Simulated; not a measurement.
input.yaml

```yaml
crystal:
  lattice:
    - [-4.0256364781, 4.0256364781, 3.4819365159]
    - [4.0256364781, -4.0256364781, 3.4819365159]
    - [4.0256364781, 4.0256364781, -3.4819365159]
  atoms:
    - { symbol: Tl, position: [0.25, 0.25, 0.0] }
    - { symbol: Tl, position: [0.75, 0.75, 0.0] }
    - { symbol: In, position: [0.75, 0.25, 0.5] }
    - { symbol: In, position: [0.25, 0.75, 0.5] }
    - { symbol: Te, position: [0.6915585511, 0.1915585511, 0.8831171023] }
    - { symbol: Te, position: [0.1915585511, 0.3084414489, 0.5] }
    - { symbol: Te, position: [0.3084414489, 0.8084414489, 0.1168828977] }
    - { symbol: Te, position: [0.8084414489, 0.6915585511, 0.5] }
basis:
  ecutwfc: 420
kpoints:
  mp_grid: { grid: [8, 8, 8] }
hamiltonian:
  xc: pbe
  dispersion: d3bj
scf:
  occupations: { method: gaussian, width: 0.02 }
output:
  forces: true
  stress: true
  eigenvalues: true
relax:
  adjacent_minimum: "off"
  f_tol: 0.01
  max_steps: 30
  cell: { stress_tol: 0.1, fix: [volume] }
```

Run as
```bash
dft run input.yaml --threads 2 --pin off --max-ram 5120MiB --backend cpu --events-out ev --progress --plain --runs-dir out
```

Theory: DFT PBE+D3(BJ), scalar-relativistic, plane waves, PAW.

From the run's log, abridged:

```
Pseudopotentials: kind: paw
Pseudopotential: Tl, paw, valence charge 13, recommended cutoff 420 eV (normal)
Pseudopotential: In, paw, valence charge 13, recommended cutoff 420 eV (normal)
Pseudopotential: Te, paw, valence charge 16, recommended cutoff 420 eV (normal)
Functional definition: PBE
Crystal: 8 atoms, lattice volume = 225.710 Å³
Basis set: ecut = 420 eV, 4359 PW (Γ), exchange–correlation on 90×90×90 points (8 copies of the dense FFT grid, shifted against one another)
Bands: 70, of which v1, the nominal top of the filled ones, is band 58 counted from 1 (57 counted from 0)
Symmetry: 16 space group operations
Space group: I4/mcm (ITA 140), of the structure as read, at distance tolerance 6.1e-5 Å
k-points: 59 of 512
Initial density: superposition of atomic densities (neutral atoms: chi_scale 0, normalization atom), corrected by the library's trained network
Initial wavefunctions: pseudopotential atomic-orbital guess
Functional: x = pbe(κ = 0.804, μ = 0.21951497), c = pbe(β = 0.06672455)
SCF iter   1: F=—  HF=-62009.242542 eV  |F-HF|=—  |Δ(HF+E_count)|=         —  Δρ=1.09e-3  dr2=2.42e-3  ethr=1.77e-3  ⟨swp⟩=6.6  Hψ=16688  notcnv=0  defer=30
SCF iter   2: F=—  HF=-62009.237302 eV  |F-HF|=—  |Δ(HF+E_count)|=   5.24e-3  Δρ=6.63e-4  dr2=8.03e-4  ethr=2.09e-6  ⟨swp⟩=3.0  Hψ=9292  notcnv=0  defer=287
SCF iter   3: F=—  HF=-62009.237518 eV  |F-HF|=—  |Δ(HF+E_count)|=   2.16e-4  Δρ=3.09e-4  dr2=1.78e-4  ethr=6.92e-7  ⟨swp⟩=2.2  Hψ=6006  notcnv=0  defer=287
SCF iter   4: F=—  HF=-62009.237640 eV  |F-HF|=—  |Δ(HF+E_count)|=   1.21e-4  Δρ=7.39e-5  dr2=9.84e-6  ethr=1.54e-7  ⟨swp⟩=2.0  Hψ=6057  notcnv=0  defer=287
SCF iter   5: F=—  HF=-62009.237615 eV  |F-HF|=—  |Δ(HF+E_count)|=   2.43e-5  Δρ=2.85e-5  dr2=1.25e-6  ethr=8.48e-9  ⟨swp⟩=2.0  Hψ=6057  notcnv=0  defer=287
SCF iter   6: F=-62009.237615 eV  HF=-62009.237615 eV  |F-HF|=1.84e-9  |Δ(HF+E_count)|=   2.34e-7  Δρ=2.76e-6  dr2=1.61e-8  ethr=8.62e-11  ⟨swp⟩=8.8  Hψ=22457  notcnv=0
SCF 1 converged in 6 iterations: F = -62009.237615 eV  dr2 = 1.61e-8
relax step   1: F+E_penalty+E_count = -62009.23761503 eV  Δ(F+E_penalty+E_count) = +0.000e0 eV  max|allowed force component| = 1.508e-1 eV/Å  Δτ_max = 0.0000 Å  P = +5.003 GPa  Ω = 225.710 Å³  fix = [volume]  reactions: volume +5.003 GPa (6 SCF iters, dr2 threshold 1.00e-7 eV, accepted)
Basis set: ecut = 420 eV, 4375 PW (Γ), exchange–correlation on 90×90×90 points (8 copies of the dense FFT grid, shifted against one another)
Initial density: handed on by an earlier stage of this run
Initial wavefunctions: those handed on with the density
SCF iter   1: F=—  HF=-62009.241507 eV  |F-HF|=—  |Δ(HF+E_count)|=         —  Δρ=1.76e-3  dr2=5.80e-3  ethr=4.95e-6  ⟨swp⟩=3.0  Hψ=19694  notcnv=0
SCF iter   2: F=—  HF=-62009.240378 eV  |F-HF|=—  |Δ(HF+E_count)|=   1.13e-3  Δρ=9.12e-4  dr2=1.54e-3  ethr=4.95e-6  ⟨swp⟩=2.8  Hψ=7627  notcnv=0
SCF iter   3: F=—  HF=-62009.240141 eV  |F-HF|=—  |Δ(HF+E_count)|=   2.37e-4  Δρ=1.35e-4  dr2=3.58e-5  ethr=1.33e-6  ⟨swp⟩=2.0  Hψ=4860  notcnv=0
SCF iter   4: F=—  HF=-62009.240117 eV  |F-HF|=—  |Δ(HF+E_count)|=   2.37e-5  Δρ=3.38e-5  dr2=1.69e-6  ethr=3.08e-8  ⟨swp⟩=2.0  Hψ=7552  notcnv=0
SCF iter   5: F=-62009.240118 eV  HF=-62009.240118 eV  |F-HF|=2.68e-8  |Δ(HF+E_count)|=   8.94e-7  Δρ=6.17e-6  dr2=9.10e-8  ethr=6.90e-10  ⟨swp⟩=8.1  Hψ=18862  notcnv=0
SCF 2 converged in 5 iterations: F = -62009.240118 eV  dr2 = 9.10e-8
relax step   2: F+E_penalty+E_count = -62009.24011831 eV  Δ(F+E_penalty+E_count) = -2.503e-3 eV  max|allowed force component| = 1.294e-1 eV/Å  Δτ_max = 0.0519 Å  P = +4.072 GPa  Ω = 225.710 Å³  energy of the carried Pulay correction = -9.228e-18 eV  fix = [volume]  reactions: volume +4.072 GPa (5 SCF iters, dr2 threshold 8.00e-7 eV, accepted)
SCF iter   1: F=—  HF=-62009.249750 eV  |F-HF|=—  |Δ(HF+E_count)|=         —  Δρ=7.97e-4  dr2=1.20e-3  ethr=9.67e-7  ⟨swp⟩=3.2  Hψ=18722  notcnv=0
SCF iter   2: F=—  HF=-62009.249521 eV  |F-HF|=—  |Δ(HF+E_count)|=   2.29e-4  Δρ=4.21e-4  dr2=3.24e-4  ethr=9.67e-7  ⟨swp⟩=3.0  Hψ=7727  notcnv=0
SCF iter   3: F=—  HF=-62009.249439 eV  |F-HF|=—  |Δ(HF+E_count)|=   8.24e-5  Δρ=6.13e-5  dr2=8.04e-6  ethr=2.79e-7  ⟨swp⟩=2.0  Hψ=4875  notcnv=0
SCF iter   4: F=-62009.249440 eV  HF=-62009.249440 eV  |F-HF|=1.69e-7  |Δ(HF+E_count)|=   8.35e-7  Δρ=1.64e-5  dr2=4.38e-7  ethr=6.90e-10  ⟨swp⟩=8.3  Hψ=21165  notcnv=0
SCF 3 converged in 4 iterations: F = -62009.249440 eV  dr2 = 4.38e-7
relax step   3: F+E_penalty+E_count = -62009.24944006 eV  Δ(F+E_penalty+E_count) = -9.322e-3 eV  max|allowed force component| = 6.052e-3 eV/Å  Δτ_max = 0.0239 Å  P = +4.464 GPa  Ω = 225.710 Å³  fix = [volume]  reactions: volume +4.464 GPa (4 SCF iters, dr2 threshold 8.00e-7 eV, accepted)
Initial wavefunctions: pseudopotential atomic-orbital guess (no wavefunctions were taken with the density)
SCF iter   1: F=—  HF=-62009.249380 eV  |F-HF|=—  |Δ(HF+E_count)|=         —  Δρ=6.35e-5  dr2=6.15e-7  ethr=2.53e-7  ⟨swp⟩=3.3  Hψ=28100  notcnv=0
SCF iter   2: F=—  HF=-62009.249419 eV  |F-HF|=—  |Δ(HF+E_count)|=   3.88e-5  Δρ=3.25e-5  dr2=2.16e-7  ethr=5.30e-10  ⟨swp⟩=2.2  Hψ=7565  notcnv=0
SCF iter   3: F=—  HF=-62009.249442 eV  |F-HF|=—  |Δ(HF+E_count)|=   2.27e-5  Δρ=2.27e-6  dr2=7.66e-9  ethr=1.86e-10  ⟨swp⟩=2.0  Hψ=5614  notcnv=0
SCF iter   4: F=—  HF=-62009.249442 eV  |F-HF|=—  |Δ(HF+E_count)|=   2.13e-8  Δρ=1.29e-6  dr2=1.11e-9  ethr=6.60e-12  ⟨swp⟩=2.2  Hψ=7637  notcnv=0
SCF iter   5: F=-62009.249442 eV  HF=-62009.249442 eV  |F-HF|=7.28e-12  |Δ(HF+E_count)|=   3.17e-8  Δρ=9.26e-8  dr2=1.93e-11  ethr=1.00e-12  ⟨swp⟩=5.7  Hψ=15003  notcnv=0
SCF 4 converged in 5 iterations: F = -62009.249442 eV  dr2 = 1.93e-11
SCF converged after 5 iterations
Free energy (F): -62009.249442 eV
Harris-Foulkes:  -62009.249442 eV  (|F-HF|=7.28e-12)
Internal energy: -62009.249249 eV  (E = F + TS)
E sigma→0 (E₀):  -62009.249346 eV
Entropy (-TS):   -0.000192 eV (-0.024 meV/atom)
Fermi energy:    10.742134 eV
--- Per-component energies (eV) ---
  E_band       = -951.511220
  E_kinetic    = 1881.548303
  E_local      = -8511.087843  (includes V_loc(G=0)·N_el)
  E_nonlocal   = 130.006045
  E_hartree    = 4561.514315
  E_xc         = -1394.948717
  E_vxc        = -906.695075  (∫ρ·V_xc dr)
  E_paw        = -47285.277709  (= ΣΔE_a)
  E_vpaw       = -2668.310669  (= ΣTr[D̂ρ^β])
  E_aug_tail   = -0.000615  (compensation charges beyond the density's cutoff)
  E_ewald      = -11387.636933
  E_disp       = -3.366095  (pairwise vdW)
  E_smearing   = -0.000192  (= −TS)
--- Forces (eV/Å), atoms counted from 1 ---
  atom   1  Tl     0.00000000     0.00000000     0.00000000
  atom   2  Tl     0.00000000     0.00000000     0.00000000
  atom   3  In     0.00000000     0.00000000     0.00000000
  atom   4  In     0.00000000     0.00000000     0.00000000
  atom   5  Te    -0.00612939    -0.00612939     0.00000000
  atom   6  Te     0.00612939    -0.00612939     0.00000000
  atom   7  Te     0.00612939     0.00612939     0.00000000
  atom   8  Te    -0.00612939     0.00612939     0.00000000
--- Stress (GPa, compression-positive) ---
        4.471477       0.000000       0.000000
        0.000000       4.471477       0.000000
        0.000000       0.000000       4.446801
  P = ⅓ Tr σ = 4.4633 GPa (44.633 kbar)
--- Band table (eV; the first three rows and the last of 59) ---
  k-point 0: bands = ["-26.2570", "-26.2570", "-26.2561", "-26.2550", "-26.2519", "-26.2506", "-26.2469", "-26.2469", "-26.1746", "-26.1735", "-26.1718", "-26.1718", "-26.1582", "-26.1569", "-26.1569", "-26.1550", "-26.1420", "-26.1413", "-26.1390", "-26.1390", "-4.5675", "-4.5675", "-4.5086", "-4.4849", "-4.3865", "-4.3689", "-4.3689", "-4.3486", "-4.3348", "-4.2615", "-2.1301", "-1.0273", "-0.9285", "-0.9285", "-0.8114", "-0.5582", "-0.5419", "-0.5406", "-0.4669", "-0.4669", "-0.3646", "0.1414", "0.3763", "0.3763", "4.2735", "5.3046", "5.7479", "5.7582", "5.9697", "5.9697", "6.1381", "6.1381", "6.5293", "6.6893", "8.8987", "8.8987", "9.7608", "9.8714", "11.9899", "12.9149", "14.3289", "14. ...
  k-point 1: bands = ["-26.2570", "-26.2570", "-26.2561", "-26.2550", "-26.2518", "-26.2506", "-26.2470", "-26.2469", "-26.1745", "-26.1735", "-26.1718", "-26.1718", "-26.1581", "-26.1569", "-26.1568", "-26.1552", "-26.1419", "-26.1413", "-26.1390", "-26.1390", "-4.5675", "-4.5660", "-4.5086", "-4.4826", "-4.3873", "-4.3691", "-4.3689", "-4.3487", "-4.3346", "-4.2617", "-2.0743", "-1.0278", "-0.9390", "-0.9048", "-0.8113", "-0.5629", "-0.5444", "-0.5395", "-0.4677", "-0.4668", "-0.3664", "0.0888", "0.3199", "0.3394", "4.1400", "5.0364", "5.3623", "5.8143", "6.1188", "6.2316", "6.3694", "6.4917", "6.5833", "6.8929", "8.6516", "9.2326", "9.7516", "9.9299", "11.7954", "12.7505", "13.9679", "14. ...
  k-point 2: bands = ["-26.2571", "-26.2570", "-26.2559", "-26.2551", "-26.2516", "-26.2507", "-26.2471", "-26.2469", "-26.1744", "-26.1737", "-26.1718", "-26.1718", "-26.1578", "-26.1569", "-26.1568", "-26.1555", "-26.1418", "-26.1413", "-26.1391", "-26.1390", "-4.5676", "-4.5622", "-4.5086", "-4.4772", "-4.3892", "-4.3697", "-4.3689", "-4.3490", "-4.3342", "-4.2621", "-1.9133", "-1.0350", "-0.9747", "-0.8396", "-0.8112", "-0.5772", "-0.5509", "-0.5368", "-0.4699", "-0.4667", "-0.3705", "-0.0779", "0.2114", "0.2459", "3.9974", "4.7068", "5.0155", "5.5758", "6.1685", "6.1819", "7.0836", "7.1870", "7.3014", "7.5210", "8.2206", "9.6644", "9.6755", "9.8765", "11.6287", "12.2876", "13.2607", "13 ...
  k-point 58: bands = ["-26.2571", "-26.2571", "-26.2554", "-26.2554", "-26.2508", "-26.2508", "-26.2480", "-26.2469", "-26.1740", "-26.1740", "-26.1719", "-26.1717", "-26.1582", "-26.1568", "-26.1568", "-26.1553", "-26.1413", "-26.1413", "-26.1394", "-26.1390", "-4.5566", "-4.5566", "-4.5088", "-4.4530", "-4.3974", "-4.3706", "-4.3706", "-4.3526", "-4.3338", "-4.2649", "-0.9614", "-0.8939", "-0.8939", "-0.8102", "-0.6479", "-0.6479", "-0.5886", "-0.5731", "-0.5650", "-0.5246", "-0.4723", "-0.4723", "-0.3919", "-0.2286", "2.9311", "3.4392", "4.2241", "6.9650", "7.6773", "7.6788", "7.9354", "7.9354", "8.6885", "8.6885", "9.3030", "9.3030", "9.8414", "11.0142", "11.2048", "11.8531", "12.5642", ...
--- Relaxed structure (3 steps of the walk, 3 accepted, 1 SCFs on fresh bases) ---
  F+E_penalty+E_count = -62009.24944169 eV   max|allowed force component| = 6.129e-3 eV/Å   (the final SCF, on the basis selected at the relaxed cell)
  cell:  # Å, volume = 225.7096 Å³
    - [-4.01809046, 4.01809046, 3.49502701]
    - [4.01809046, -4.01809046, 3.49502701]
    - [4.01809046, 4.01809046, -3.49502701]
  atoms:
    - { symbol: Tl, position: [0.24999999, 0.24999999, 0.0] }
    - { symbol: Tl, position: [0.75, 0.75, 0.0] }
    - { symbol: In, position: [0.74999999, 0.25, 0.49999999] }
    - { symbol: In, position: [0.25, 0.74999999, 0.49999999] }
    - { symbol: Te, position: [0.69401933, 0.19401933, 0.88803867] }
    - { symbol: Te, position: [0.19401933, 0.30598066, 0.5] }
    - { symbol: Te, position: [0.30598066, 0.80598066, 0.11196132] }
    - { symbol: Te, position: [0.80598066, 0.69401933, 0.5] }
```

The relaxation met its thresholds.

It took 94 s on 2 threads of Arm Neoverse V2, with other jobs on the host, peak memory 0.99 GiB.

Spin–orbit coupling is left out, which can shift energies with elements as heavy as these. The smearing is narrow for a metal on this mesh.